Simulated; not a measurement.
# Relaxing BeB$_{17}$N$_{18}$

These are results of DFT PBE, scalar-relativistic, plane waves, PAW, not measurements. Settings: 420 eV cutoff, 2×2×2 k-mesh, Gaussian smearing of 0.01 eV, collinear spin.

What was changed: Be on a B site (Wyckoff letter c), charge +0, atoms relaxed at the host's cell.

The starting moments were lost, and the run ended without a moment.

In a supercell of 36 atoms the defect feels its periodic images, and the cell reads as a metal on the mesh, so a level in the gap can't be told from a carrier in the bands.

Command:

```bash
dft run input.yaml --threads 4 --pin off --max-ram 10240MiB --backend cpu --events-out ev --progress --plain --runs-dir out
```

Input:

```yaml
crystal:
  lattice:
    - [3.7682717313, -6.5268380953, 0.0]
    - [-7.5365434625, 0.0, 0.0]
    - [0.0, 0.0, -8.3431560662]
  atoms:
    - { symbol: Be, position: [0.4524151556, 0.5596220482, 0.7558211862], spin: 0.25 }
    - { symbol: B, position: [0.1111111111, 0.5555555556, 0.75] }
    - { symbol: B, position: [0.7777777778, 0.5555555556, 0.75] }
    - { symbol: B, position: [0.4444444444, 0.2222222222, 0.75] }
    - { symbol: B, position: [0.1111111111, 0.2222222222, 0.75] }
    - { symbol: B, position: [0.7777777778, 0.2222222222, 0.75] }
    - { symbol: B, position: [0.4444444444, 0.8888888889, 0.75] }
    - { symbol: B, position: [0.1111111111, 0.8888888889, 0.75] }
    - { symbol: B, position: [0.7777777778, 0.8888888889, 0.75] }
    - { symbol: B, position: [0.5555555556, 0.4444444444, 0.25] }
    - { symbol: B, position: [0.2222222222, 0.4444444444, 0.25] }
    - { symbol: B, position: [0.8888888889, 0.4444444444, 0.25] }
    - { symbol: B, position: [0.5555555556, 0.1111111111, 0.25] }
    - { symbol: B, position: [0.2222222222, 0.1111111111, 0.25] }
    - { symbol: B, position: [0.8888888889, 0.1111111111, 0.25] }
    - { symbol: B, position: [0.5555555556, 0.7777777778, 0.25] }
    - { symbol: B, position: [0.2222222222, 0.7777777778, 0.25] }
    - { symbol: B, position: [0.8888888889, 0.7777777778, 0.25] }
    - { symbol: "N", position: [0.4444444444, 0.5555555556, 0.25] }
    - { symbol: "N", position: [0.1111111111, 0.5555555556, 0.25] }
    - { symbol: "N", position: [0.7777777778, 0.5555555556, 0.25] }
    - { symbol: "N", position: [0.4444444444, 0.2222222222, 0.25] }
    - { symbol: "N", position: [0.1111111111, 0.2222222222, 0.25] }
    - { symbol: "N", position: [0.7777777778, 0.2222222222, 0.25] }
    - { symbol: "N", position: [0.4444444444, 0.8888888889, 0.25] }
    - { symbol: "N", position: [0.1111111111, 0.8888888889, 0.25] }
    - { symbol: "N", position: [0.7777777778, 0.8888888889, 0.25] }
    - { symbol: "N", position: [0.5442199008, 0.4437649286, 0.7443363054], spin: 0.25 }
    - { symbol: "N", position: [0.2278610462, 0.4538904372, 0.7543870015], spin: 0.25 }
    - { symbol: "N", position: [0.8888888889, 0.4444444444, 0.75] }
    - { symbol: "N", position: [0.5555555556, 0.1111111111, 0.75] }
    - { symbol: "N", position: [0.2222222222, 0.1111111111, 0.75] }
    - { symbol: "N", position: [0.8888888889, 0.1111111111, 0.75] }
    - { symbol: "N", position: [0.5642112924, 0.7840148853, 0.7506395271], spin: 0.25 }
    - { symbol: "N", position: [0.2222222222, 0.7777777778, 0.75] }
    - { symbol: "N", position: [0.8888888889, 0.7777777778, 0.75] }
  host:
    lattice:
      - [2.5121811542, 0.0, 0.0]
      - [-1.2560905771, 2.1756126984, 0.0]
      - [0.0, 0.0, 8.3431560662]
    atoms:
      - { symbol: B, position: [0.3333333333, 0.6666666667, 0.25] }
      - { symbol: B, position: [0.6666666667, 0.3333333333, 0.75] }
      - { symbol: "N", position: [0.3333333333, 0.6666666667, 0.75] }
      - { symbol: "N", position: [0.6666666667, 0.3333333333, 0.25] }
basis:
  ecutwfc: 420
  xc_grid: 2
kpoints:
  mp_grid: { grid: [2, 2, 2], shift: [0.0, 0.0, 0.0] }
hamiltonian:
  xc: pbe
scf:
  occupations: { method: gaussian, width: 0.01 }
output:
  forces: true
  stress: false
  eigenvalues: true
  populations: true
  charged_corrections:
    defect_position: [0.44444444, 0.55555556, 0.75]
    epsilon: [[5.4678, 0.0, 0.0], [0.0, 5.4678, 0.0], [0.0, 0.0, 2.1413]]
  write_density: true
  write_potential: true
  elf: true
  volumetric_format: npy
magnetization:
  spin_polarized: true
relax:
  adjacent_minimum: "off"
  f_tol: 0.025
  max_steps: 45
```

F is the free energy.

Steps:

```json
{"step": "1", "F − F(1) (eV)": "0.0000", "largest force component (eV/Å)": "8.125"}
{"step": "2", "F − F(1) (eV)": "-1.0513", "largest force component (eV/Å)": "3.167"}
{"step": "3", "F − F(1) (eV)": "-1.3276", "largest force component (eV/Å)": "0.069"}
{"step": "4", "F − F(1) (eV)": "-1.3280", "largest force component (eV/Å)": "0.007"}
```

Relaxed structure:

```cif
data_structure
_symmetry_space_group_name_H-M 'P 1'
_symmetry_Int_Tables_number 1
_cell_length_a 7.5365
_cell_length_b 7.5365
_cell_length_c 8.3432
_cell_angle_alpha 90.000
_cell_angle_beta 90.000
_cell_angle_gamma 120.000
_cell_volume 410.40
loop_
_atom_site_label
_atom_site_type_symbol
_atom_site_fract_x
_atom_site_fract_y
_atom_site_fract_z
_atom_site_occupancy
Be1 Be 0.44510 0.55700 0.75103 1
B1 B 0.10976 0.55490 0.75052 1
B2 B 0.77834 0.55491 0.75027 1
B3 B 0.44716 0.22372 0.75033 1
B4 B 0.10976 0.22372 0.75050 1
B5 B 0.77842 0.22364 0.75021 1
B6 B 0.44716 0.89230 0.75041 1
B7 B 0.11176 0.89031 0.75033 1
B8 B 0.77835 0.89230 0.75031 1
B9 B 0.55549 0.44411 0.24987 1
B10 B 0.22224 0.44411 0.24985 1
B11 B 0.88886 0.44411 0.24987 1
B12 B 0.55549 0.11074 0.24987 1
B13 B 0.22221 0.11079 0.24986 1
B14 B 0.88886 0.11073 0.24986 1
B15 B 0.55549 0.77736 0.24986 1
B16 B 0.22221 0.77739 0.24986 1
B17 B 0.88881 0.77739 0.24987 1
N1 N 0.44441 0.55519 0.24984 1
N2 N 0.11107 0.55519 0.24986 1
N3 N 0.77775 0.55519 0.24987 1
N4 N 0.44440 0.22185 0.24987 1
N5 N 0.11107 0.22185 0.24987 1
N6 N 0.77774 0.22186 0.24986 1
N7 N 0.44440 0.88853 0.24987 1
N8 N 0.11107 0.88853 0.24986 1
N9 N 0.77775 0.88853 0.24987 1
N10 N 0.56268 0.43939 0.75046 1
N11 N 0.20991 0.43939 0.75092 1
N12 N 0.88939 0.44559 0.75020 1
N13 N 0.55647 0.11267 0.75021 1
N14 N 0.22279 0.11238 0.75039 1
N15 N 0.88940 0.11267 0.75022 1
N16 N 0.56269 0.79216 0.75061 1
N17 N 0.22279 0.77927 0.75044 1
N18 N 0.88969 0.77928 0.75028 1
```

The run converged. The run took 77 s on 4 threads of Arm Neoverse V2, with other jobs on the host, peak memory 1.6 GiB.